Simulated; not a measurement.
# CH₃OH on several surfaces: where does it stick?

Plane-wave DFT, PBE+D3(BJ), scalar-relativistic PAW potentials, cutoff 420 eV, no spin-orbit coupling; no spin polarisation. One CH₃OH on the relaxed slab of each surface, relaxed from 1 to 3 starts; the lowest end is kept. E_ads counts from the clean slab and the free molecule, negative is bound, no zero-point or thermal terms.

```tsv
surface	area per molecule (Å²)	slab thickness (Å)
C (Fd-3m)(110), top plane C	36	6.3
WC (P-6m2)(101), top plane C	44	6.0
Rh (Fm-3m)(100), top plane Rh	29	5.7
Si₃N₄ (P6_3/m)(100), top plane Si closed with F	44	5.4
W (Im-3m)(110), top plane W	28	4.5
```

Q: Order the surfaces by binding, and say what becomes of the molecule.

A:
| surface | E_ads (eV) | ends as | lowest atom over the slab (Å) |
| --- | --- | --- | --- |
| WC (P-6m2)(101), top plane C | -1.23 | one piece | 1.70 |
| W (Im-3m)(110), top plane W | -0.91 | one piece | 2.21 |
| Rh (Fm-3m)(100), top plane Rh | -0.74 | one piece | 2.08 |
| Si₃N₄ (P6_3/m)(100), top plane Si closed with F | -0.60 | one piece | 0.48 |
| C (Fd-3m)(110), top plane C | -0.34 | one piece | 1.82 |

Q: What does that mean for selective growth or etching at 500 K?

A: Where it stays in one piece the residence time is τ = 10⁻¹³ s × exp(−E_ads/k_BT): WC (P-6m2)(101), top plane C 10^-1 s, W (Im-3m)(110), top plane W 10^-4 s, Rh (Fm-3m)(100), top plane Rh 10^-6 s, Si₃N₄ (P6_3/m)(100), top plane Si closed with F 10^-7 s, C (Fd-3m)(110), top plane C 10^-10 s. The spread of 0.89 eV between the strongest and the weakest surface is 21 k_BT, which favours WC (P-6m2)(101), top plane C. Selectivity in a process also hangs on barriers, coverage, defects and the groups that really cover the surface; few starts were tried, so lower ends can exist.

Spin-orbit coupling, left out, matters for the members with heavy elements. Spin was left out for C (Fd-3m)(110), top plane C, WC (P-6m2)(101), top plane C, Rh (Fm-3m)(100), top plane Rh, W (Im-3m)(110), top plane W, where a magnetic state may lie lower. The ideal cut has dangling bonds and almost no gap in C (Fd-3m)(110), top plane C; real faces reconstruct or are closed and bind more weakly. Slabs are thin, meshes coarse (errors of a tenth or two of an eV), and their faces ideal or simply closed, not reconstructed as in a reactor.

Cost: about 650 core-minutes for the runs cited, on Arm Neoverse V2, AMD EPYC 7R43 (Zen 3), Intel Xeon Platinum 8488C (Sapphire Rapids) and other processors (shared hosts).